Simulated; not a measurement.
YCrO4:

```
Y Cr O
1.0
    -3.55600    3.55600    3.12550
     3.55600   -3.55600    3.12550
     3.55600    3.55600   -3.12550
Y Cr O
2 2 8
Direct
  0.75000 0.25000 0.50000
  0.00000 0.00000 0.00000
  0.25000 0.75000 0.50000
  0.50000 0.50000 0.00000
  0.66800 0.85000 0.18200
  0.60000 0.91800 0.68200
  0.66800 0.48600 0.81800
  0.23600 0.91800 0.31800
  0.08200 0.76400 0.68200
  0.15000 0.33200 0.81800
  0.08200 0.40000 0.31800
  0.51400 0.33200 0.18200
```

Base run:

```yaml
Program: an electronic-structure code
Functional: LDA
Potentials_or_basis: built-in PAW
Cutoff: "420 eV (not typed: the program's choice for these potentials)"
k_mesh: 6 × 6 × 6
Occupations: fermi-dirac, width 0.05 eV
Spin: collinear spin, ferromagnetic start
Starting_moments: "[0.0, 0.0, 3.0, 3.0, 0.0, 0.0, 0.0, 0.0, 0.0, 0.0, 0.0, 0.0] μB"
Hubbard_terms: Cr d U = 1 eV, Y d U = 1 eV
```

Its results: band gap on the k mesh none (metal or under the smearing width); pressure -2.7 GPa; net moment 2.00 μB per cell; site moments Y +0.01; Cr +0.72; O +0.00 μB; largest force 1.037 eV/Å.

Question: The run is repeated on the same cell with these changes: hubbard terms from Cr d U = 1 eV, Y d U = 1 eV to none; hubbard projectors from ortho-atomic (the default) to none. What comes out?

Answer: Band gap on the k mesh none (metal or under the smearing width); pressure -3.8 GPa; net moment 1.89 μB per cell; site moments Y +0.01; Cr +0.64; O +0.01 μB; largest force 1.019 eV/Å.

Caveats: only a ferromagnetic start was run, and an antiferromagnetic order may lie lower in energy; the PAW data sets come from PBE, with cores solved anew for the run's functional, which leaves a small shift of forces and pressure; forces of over 1 eV/Å show positions far from the minimum, so gaps and moduli don't describe the material at rest; the density of states is complete only up to the lowest level of the last band computed; the magnetic or orbital state may not be the lowest (some runs); semilocal functionals often make such compounds metallic where correlation or magnetic order opens a gap, which also shifts bond lengths (some runs).

Timing: of two timed runs behind this (inputs of 12 atoms), the shorter needed 47 s of wall time and the longer 4.6 min, on 4 threads of Arm Neoverse V1. Launch command: `dft run input.yaml --threads 4 --pin off --max-ram 11264MiB --backend cpu --events-out ev --progress --plain --runs-dir out`. The hosts were shared, so the times are rough. The program was a development build.
